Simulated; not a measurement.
# ThH₃

Level of theory: DFT, LDA, scalar-relativistic, no spin polarisation; plane waves to 420 eV with PAW datasets, 12×12×12 k-mesh, Gaussian smearing of 0.05 eV; PAW files: the program's generated set soft_2.

```yaml
crystal:
  lattice:
    - [-1.73062, 1.73062, 3.23818]
    - [1.73062, -1.73062, 3.23818]
    - [1.73062, 1.73062, -3.23818]
  atoms:
    - { symbol: H, position: [0.75000, 0.25000, 0.50000] }
    - { symbol: H, position: [0.25000, 0.75000, 0.50000] }
    - { symbol: H, position: [0.50000, 0.50000, 0.00000] }
    - { symbol: Th, position: [0.00000, 0.00000, 0.00000] }
```

The chain of runs began from a structure of the Materials Project database, expanded in volume; all values here are this work's own. Such entries can be computed or ordered models and not known phases.

The cell has space group I4/mmm (read at 0.01 Å). In it the stress is 0.00, 0.00, 0.00, 0.00, 0.00, 0.00 GPa and the largest force component 0.000 eV/Å. Each change below starts from this cell, without further relaxation. Stress is in GPa, positive in compression, in the order xx, yy, zz, yz, xz, xy; energies are counted from the cell above and are free energies with the smearing's entropy, which match forces and stress in a metal.

Problem. What happens when atom 2 (H) is moved by 0.02 Å along z?

Solution. The energy changes by 0.8 meV per cell, and the force on it along the shift is -0.078 eV/Å (−F/u = 3.92 eV/Å²). Stress: -0.19, 0.21, 0.00, 0.00, 0.00, 0.00.
| atom | Fx (eV/Å) | Fy | Fz |
| --- | --- | --- | --- |
| H1 | 0.000 | 0.000 | 0.002 |
| H2 | 0.000 | 0.000 | -0.078 |
| H3 | 0.000 | 0.000 | 0.009 |
| Th4 | 0.000 | 0.000 | 0.067 |

Problem. What stress follows from an engineering strain of 3 % in xx, atoms carried along?

Solution. -6.62, -0.89, -2.12, 0.00, 0.00, 0.00 GPa; the energy changes by 24.9 meV per cell.
```tsv
atom	Fx (eV/Å)	Fy	Fz
H1	0.000	0.000	0.065
H2	0.000	0.000	-0.065
H3	0.000	0.000	0.000
Th4	0.000	0.000	0.000
```
The change of the stress over the strain gives a clamped-atom stiffness of about 221 GPa for this component, a secant value that lies under the elastic constant in tension and over it in compression, by several per cent for each per cent of strain.
In a harmonic crystal the energy would rise by V(½Cε² − σ₀ε), with σ₀ the stress of the unstrained cell, = 24.0 meV, close to the run's value; the rest has the sign of the anharmonic part, which a secant stiffness overstates.

These numbers lack spin–orbit coupling. The cell is a metal with an odd number of electrons, and spin polarisation wasn't tried.

Moving H2 along z produces a restoring force taken up almost entirely by Th, while the other hydrogens barely respond, so the short-range Th–H contacts dominate this displacement. H2 sits in a tetrahedral site, with one pair of Th neighbours spread along x below it and another along y above it. An upward shift stretches the first pair of contacts and compresses the second, hence the nearly opposite stresses of -0.19 and 0.21 GPa in xx and yy.

The strain run shows the same coupling in reverse. Stretching x lengthens the lower contacts of H2 and the upper ones of H1, and the two atoms are driven in opposite directions along z to shorten them again. Letting them move would therefore lower the stiffness below its clamped value. That these contacts lie in xz and yz planes probably also helps explain why the xx strain induces more stress in zz than in yy.

The restoring force on one tetrahedral hydrogen doesn't establish dynamical stability, since the octahedral hydrogen and collective distortions remain untested.

Timing: 3 timed runs behind this (LDA single point; inputs of 4 atoms) took 3.7 to 9.6 s of wall time each, on 4 threads (processor not recorded). Launch command: `dft run input.yaml --threads 4 --pin off --max-ram 4096MiB --backend cpu --events-out ev --progress --plain --runs-dir out`. The program was a development build.
